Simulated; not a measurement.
CaHBr: the effect of functional

Crystal: CaHBr.

```
CELL_PARAMETERS angstrom
3.85800 0.00000 0.00000
0.00000 3.85800 0.00000
0.00000 0.00000 7.91100
ATOMIC_POSITIONS crystal
Br 0.50000 0.00000 0.33000
Br 0.00000 0.50000 0.67000
Ca 0.50000 0.00000 0.86000
Ca 0.00000 0.50000 0.14000
H 0.50000 0.50000 0.00000
H 0.00000 0.00000 0.00000
```

Alike in all runs:

| Quantity | Value |
| --- | --- |
| Program | unnamed code |
| Task | band structure |
| Potentials or basis | all-electron LAPW, scalar-relativistic |
| Basis error allowed | 0.002 eV/atom |
| k mesh | 7 × 7 × 4 |
| Occupations | fermi-dirac, width 0.05 eV |
| Spin | no spin polarisation |

```csv
functional,cutoff,gap on the mesh (eV),pressure (GPa),largest force (eV/Å)
PBEsol,176 eV (chosen from the basis error),3.68,-0.7,1.14
LDA,175 eV (chosen from the basis error),?,?,?
r2SCAN,177 eV (chosen from the basis error),4.37,0.7,1.25
```

Problem. What does the run with functional LDA give?

Solution. gap on the mesh 3.56 eV; pressure -2.6 GPa; largest force 1.11 eV/Å.

Caveats: the mesh misses the band edges, which the band path finds closer together; forces of over 1 eV/Å show positions far from the minimum, so gaps and moduli don't describe the material at rest.

Wall times with 6 atoms in the input: LDA band structure, 7.7 s; PBEsol band structure, 8.5 s; r2SCAN band structure, 8.7 s. They ran on 4 threads of Intel Xeon 6975P-C (Granite Rapids). The times give a sense of scale, and aren't a controlled comparison. The hosts were shared with other jobs. The program was a development build.
